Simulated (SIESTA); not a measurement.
The system is VClO.

```xyz
6
Lattice="3.3000 0.0000 0.0000 0.0000 3.7800 0.0000 0.0000 0.0000 7.9100" Properties=species:S:1:pos:R:3 pbc="T T T"
V     1.6500    0.0000    7.0019
V     0.0000    1.8900    0.9081
Cl    0.0000    0.0000    5.3163
Cl    1.6500    1.8900    2.5937
O     0.0000    0.0000    0.3623
O     1.6500    1.8900    7.5477
```

Base run:

| Quantity | Value |
| --- | --- |
| Program | SIESTA 5.4.2 |
| Functional | LDA |
| Potentials or basis | PseudoDojo 0.4 standard (LDA files) |
| Basis | DZP (energy shift 0.003 Ry; two zetas on semicore shells) |
| Grid cutoff | 800 Ry |
| Energy shift | 0.003 Ry |
| k mesh | 8 × 7 × 4 |
| Occupations | fermi-dirac, width 0.05 eV |
| Spin | collinear spin, ferromagnetic start |
| Starting moments | [2.0, 2.0, 0.0, 0.0, 0.0, 0.0] μB |

Its results: band gap on the k mesh none (metal or under the smearing width); pressure -5.2 GPa; net moment 4.00 μB per cell; site moments V +2.06; Cl -0.02; O -0.04 μB; largest force 0.387 eV/Å.

Task: The run is repeated on the same cell with these changes: functional from LDA to PBEsol; potentials or basis from PseudoDojo 0.4 standard (LDA files) to PseudoDojo 0.4 standard (PBEsol files). What comes out?

Result: Band gap on the k mesh none (metal or under the smearing width); pressure -1.3 GPa; net moment 4.00 μB per cell; site moments V +2.09; Cl -0.03; O -0.06 μB; largest force 0.189 eV/Å.

Caveats: the basis of atomic orbitals isn't converged, which shifts pressures, moduli and gaps; semilocal functionals often make such compounds metallic where correlation or magnetic order opens a gap, which also shifts bond lengths.

Wall time of the runs with 6 atoms in the input: LDA band structure, 2.9 min; PBEsol band structure, 3.4 min. They ran on one thread of Arm Neoverse V1. Launch command of the longer: `siesta < VClO.fdf > VClO.out 2>&1`. Each time covers all that its run computed. The hosts were shared with other jobs.
